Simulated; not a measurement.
CO2 on a (111) slab of InAs (F-43m (No. 216)), 4 planes, outer planes In (top) and As (bottom), 1 a cell of 64.7 Å², relaxed and still whole (its atoms last):

```yaml
crystal:
  lattice:
    - [8.64386, 0.00000, 0.00000]
    - [-4.32193, 7.48580, 0.00000]
    - [0.00000, 0.00000, 23.10285]
  atoms:
    - { symbol: As, position: [0.50000, 0.00000, 0.34628] }
    - { symbol: As, position: [0.50000, 0.50000, 0.34628] }
    - { symbol: As, position: [0.00000, 0.00000, 0.34628] }
    - { symbol: As, position: [0.00000, 0.50000, 0.34628] }
    - { symbol: In, position: [0.16667, 0.83333, 0.38446] }
    - { symbol: In, position: [0.16667, 0.33333, 0.38446] }
    - { symbol: In, position: [0.66667, 0.83333, 0.38446] }
    - { symbol: In, position: [0.66667, 0.33333, 0.38446] }
    - { symbol: As, position: [0.68214, 0.86391, 0.50569] }
    - { symbol: As, position: [0.68251, 0.31690, 0.50574] }
    - { symbol: As, position: [0.16654, 0.83338, 0.50768] }
    - { symbol: As, position: [0.13597, 0.31814, 0.50571] }
    - { symbol: In, position: [0.34067, 0.65968, 0.52120] }
    - { symbol: In, position: [0.34121, 0.18172, 0.52085] }
    - { symbol: In, position: [0.81816, 0.65824, 0.52073] }
    - { symbol: In, position: [0.83344, 0.16636, 0.57463] }
    - { symbol: O, position: [0.93911, 0.78758, 0.65868] }
    - { symbol: C, position: [0.07457, 0.92303, 0.65847] }
    - { symbol: O, position: [0.20970, 0.05881, 0.65893] }
```

The calculation used an electronic-structure code, DFT PBE+D3(BJ), scalar-relativistic, plane waves, PAW. Cutoff 420 eV; k points 3×3×1 on the computed 19-atom cell (Γ-centred); Gaussian smearing, width 0.10 eV; no spin polarisation. A dipole correction removes the field between periodic images along c.

It binds with 0.28 eV a molecule against the clean slab and the free molecule (no zero-point or thermal terms); its shortest contact is O–In 3.37 Å. Take first-order desorption with no barrier to adsorption, no reaction on the face and an assumed prefactor of 10^13 s⁻¹.

(1) How long does a molecule stay at 400 K?

(2) Where does its peak lie in a desorption experiment heated at 5 K/s?

(3) Is this physisorption or chemisorption?

The clean reference is an ideal cut relaxed in this small cell. Real faces with dangling bonds reconstruct or are passivated, and a lower clean face would weaken the binding, shorten τ and lower T_p.

Answers

(1) τ = ν⁻¹·exp(E/k_BT) with k_BT = 0.0345 eV: E/k_BT = 8.1, so τ ≈ 3×10^-10 s. At about one hit a site a second (10⁻⁶ mbar) the coverage is near τ × 1 s⁻¹, so a layer needs more than atmospheric pressure.

(2) The peak obeys E/(k_B·T_p²) = (ν/β)·exp(−E/k_BT_p). Solving gives T_p ≈ 110 K (E/k_BT_p = 29.6). An error of 0.1 eV in E moves it by about 39 K, and larger molecules have larger prefactors, which lowers it.

(3) The tightest contact, O–In 3.37 Å, is 1.62 times the sum of covalent radii, and deformation and lateral interaction add up to -0.06 eV; under 0.01 e cross the plane between them. This is physisorption.

Wall times, where recorded: PBE+D3(BJ) cell relaxation (2 atoms), 4.5 s on 8 threads; PBE+D3(BJ) single point (3 runs, 3 to 19 atoms), 4.2 to 49 s each on 4 threads; PBE+D3(BJ) relaxation (5 runs, 3 to 19 atoms), 48 s to 31 min each on 1 to 4 threads. They ran on various AMD EPYC, Arm Neoverse and Intel Xeon processors (where recorded). Launch command of the longest: `dft run input.yaml --threads 4 --pin off --max-ram 10240MiB --backend cpu --events-out ev --progress --plain --runs-dir out`. This isn't a like-for-like benchmark. Some hosts were shared, so the times are rough. The program was a development build.
